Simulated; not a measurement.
**Cs2O: what symmetry allows forces and stress to be**

```yaml
crystal:
  lattice:
    - [2.10465, 1.21512, 6.83026]
    - [-2.10465, 1.21512, 6.83026]
    - [0.00000, -2.43025, 6.83026]
  atoms:
    - { symbol: Cs, position: [0.25407, 0.25407, 0.25407] }
    - { symbol: Cs, position: [0.74593, 0.74593, 0.74593] }
    - { symbol: O, position: [0.00000, 0.00000, 0.00000] }
```

Method: DFT PBE, scalar-relativistic, plane waves, PAW.

Cutoff 420 eV; k points 9×9×9 on the computed 3-atom cell (Γ-centred); Gaussian smearing, width 0.02 eV; no spin polarisation.

This distorted cell has space group R-3m, with 12 operations.

Q: Without a calculation: in which directions can each atom feel a force?

A: A force must be left unchanged by every operation that keeps its atom in place, so it lies in the space that those operations leave fixed. Atoms that the group maps onto each other feel forces of one size.
```csv
atom,site symmetry,operations at the site,equivalent to atom,allowed force (Cartesian)
Cs1,3m,6,1,"along (0.00, 0.00, 1.00)"
Cs2,3m,6,1,"along (0.00, 0.00, 1.00)"
O3,-3m,12,3,none
```

That leaves 1 independent force component of 9. A relaxation in this cell that keeps the symmetry moves the atoms in these directions alone.

Q: And the stress tensor?

A: It must be invariant under the point group, which leaves 2 independent components: yz, xz, xy vanish; xx = yy.

Q: Do the computed values obey this?

A: Yes. Forces (eV/Å):
```
Cs1  0.000  0.000  0.524
Cs2  0.000  0.000 -0.524
O3   0.000  0.000  0.000
```

Stress (GPa, compression positive, xx yy zz yz xz xy): -0.38 -0.38 -1.53 0.00 0.00 0.00. The program imposes the same operations on density, forces and stress, so this confirms the analysis and is no independent test of the calculation.

Timing: the PBE single point behind this (3 atoms in its input) took 9.3 s on one thread (processor not recorded). The program was a development build.
